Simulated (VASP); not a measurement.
Wanted: the native input for a VASP 6.6.1 run.

```
Task                   : single point
Functional             : PBE
Potentials or basis    : VASP PAW PBE potentials, release 64 (Cs_sv, Pb_d, F)
Cutoff                 : 520 eV
k mesh                 : 6 × 6 × 6
Occupations            : gaussian, width 0.05 eV
Spin                   : no spin polarisation
Dipole correction      : no
Further INCAR settings : ALGO = Fast; EDIFF = 1e-06; NBANDS = 30
```

The structure of CsPbF3 lies in POSCAR:

```
CsPbF3
1.0
    4.7748000000      0.0000000000      0.0000000000
    0.0000000000      4.7748000000      0.0000000000
    0.0000000000      0.0000000000      4.7748000000
Cs Pb F
1 1 3
Direct
    0.5000000000      0.5000000000      0.5000000000
    0.0037022848     -0.0037022848      0.0000000000
    0.5000000000      0.0000000000      0.0000000000
    0.0000000000      0.5000000000      0.0000000000
    0.0000000000      0.0000000000      0.5000000000
```

The cell isn't the ideal one: all Pb atoms moved +0.025 Å, as atom 2 along Cartesian [1 -1 0].

The input as run:

INCAR

```
SYSTEM = CsPbF3
  PREC = Accurate
  ENCUT = 520
  EDIFF = 1E-6
  ISMEAR = 0
  SIGMA = 0.05
  LREAL = .False.
  LASPH = .True.
  NELM = 100
  ALGO = Fast
  ISIF = 2
  LWAVE = .False.
  LCHARG = .False.
  GGA = PE
  NBANDS = 30
```

KPOINTS

```
regular mesh
0
Gamma
  6 6 6
  0 0 0
```

Potentials or basis: VASP PAW PBE potentials, release 64 (Cs_sv, Pb_d, F).

The run is started by

```bash
$ cat potpaw_PBE.64/Cs_sv/POTCAR potpaw_PBE.64/Pb_d/POTCAR potpaw_PBE.64/F/POTCAR > POTCAR
$ mpirun -np 1 vasp_std > vasp.out
```

It gave:

The pressure is 3.7 GPa. The largest force is 0.136 eV/Å. The band gap on the k mesh is 2.61 eV, direct.

Caveat: spin-orbit coupling is left out, which as a rule narrows the gap of such compounds by several tenths of an eV.

It took 60 s on 1 thread of Intel(R) Xeon(R) 6975P-C (Granite Rapids), with other jobs on the host, peak memory 0.31 GiB.
